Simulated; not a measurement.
**AlP under changes of volume**

One of the cells (20.494 Å³/atom); the others are scaled copies at fixed shape and fractional positions:

```
CELL_PARAMETERS angstrom
3.86348 0.00000 0.00000
-1.93174 3.34587 0.00000
0.00000 0.00000 6.34144
ATOMIC_POSITIONS crystal
P 0.66667 0.33333 0.87493
P 0.33333 0.66667 0.37493
Al 0.66667 0.33333 0.50007
Al 0.33333 0.66667 0.00007
```

Measurements of this composition are mostly on another form, of space group No. 216.

* Program: an electronic-structure code
* Functional: LDA
* Potentials or basis: built-in PAW
* Cutoff: 420 eV (not typed: the program's choice for these potentials)
* k mesh: 8 × 8 × 4
* Occupations: fermi-dirac, width 0.05 eV
* Spin: no spin polarisation

```csv
volume (Å³/atom),energy over the lowest point (meV/atom),pressure (GPa),gap on the mesh (eV),largest force (eV/Å)
19.264,9.37,3.9,1.74,0.009
19.674,2.09,1.8,1.76,0.005
20.084,0.00,-0.1,1.79,0.001
20.494,?,?,?,?
20.903,9.39,-3.4,1.82,0.005
21.313,19.98,-4.8,1.83,0.009
21.723,33.98,-6.1,1.85,0.012
```

Problem. What does the run at 20.494 Å³/atom give?

Solution. Energy over the lowest point 2.59 meV/atom; pressure -1.9 GPa; gap on the mesh 1.80 eV; largest force 0.002 eV/Å.

Worked out: A Birch-Murnaghan fit of order 3 (a polynomial in V^(-2/3)) to the other rows has its minimum at 20.05 Å³/atom with B0 = V·E''(V) = 90 GPa and B' = 4.2 at fixed shape and positions, which overstates the stiffness. It gives 2.60 meV/atom at 20.494 Å³/atom, against the run's 2.59, and -dE/dV = -1.9 GPa, against -1.9. A parabola through the other rows of the gap, of slope 0.885 eV per unit of ln V there, gives 1.80 eV, against the run's 1.80.

Energies are extrapolated to zero smearing.

Caveats: the PAW data sets come from PBE, with cores solved anew for the run's functional, which leaves a small shift of forces and pressure.

A mesh can miss the band edges.

Time and hardware: 7 timed runs behind this (LDA single point; inputs of 4 atoms) took 1.8 to 2.5 s of wall time each (median 1.9 s), on one thread of Intel Xeon at 2.3 GHz. Launch command: `dft run input.yaml --threads 1 --pin off --max-ram 3584MiB --backend cpu --events-out ev --progress --plain --runs-dir out`. The hosts were shared, and the program was a development build.
